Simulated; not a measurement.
**TlI: the effect of functional**

TlI:

```
Tl I
1.0
     4.22580    0.00000    0.00000
     0.00000    4.22580    0.00000
     0.00000    0.00000    4.22580
Tl I
1 1
Direct
  0.00000 0.00000 0.00000
  0.50000 0.50000 0.50000
```

The cell isn't the ideal one: volume scaled by 1.02.

Alike in all runs:

```yaml
Program: an electronic-structure code
Task: single point
Potentials_or_basis: built-in PAW
k_mesh: 6 × 6 × 6
Occupations: fermi-dirac, width 0.05 eV
Spin: no spin polarisation
```

Task: One run gave: gap on the mesh 1.68 eV; pressure 0.8 GPa. Which functional did it use?
A. PBE
B. r2SCAN
C. PBEsol

Result: A.

| functional | cutoff | gap on the mesh (eV) | pressure (GPa) |
| --- | --- | --- | --- |
| PBE | 420 eV (not typed: the program's choice for these potentials) | 1.68 | 0.8 |
| PBEsol | 420 eV (not typed: the program's choice for these potentials) | 1.59 | -1.2 |
| r2SCAN | 500 eV (not typed: the program's choice for these potentials) | 2.03 | 0.3 |

Caveats: spin-orbit coupling is left out, which as a rule narrows the gap of such compounds by several tenths of an eV; the PAW data sets come from PBE, with cores solved anew for the run's functional, which leaves a small shift of forces and pressure (some runs).

A k mesh can miss the band edges.

Wall time of the runs with 2 atoms in the input: PBE single point, 1.6 s; PBEsol single point, 1.8 s; r2SCAN single point, 4.3 s. They ran on 2 threads of Arm Neoverse N1. Launch command: `dft run input.yaml --threads 2 --pin off --max-ram 5632MiB --backend cpu --events-out ev --progress --plain --runs-dir out`. This isn't a like-for-like benchmark. The hosts were shared, and the program was a development build.
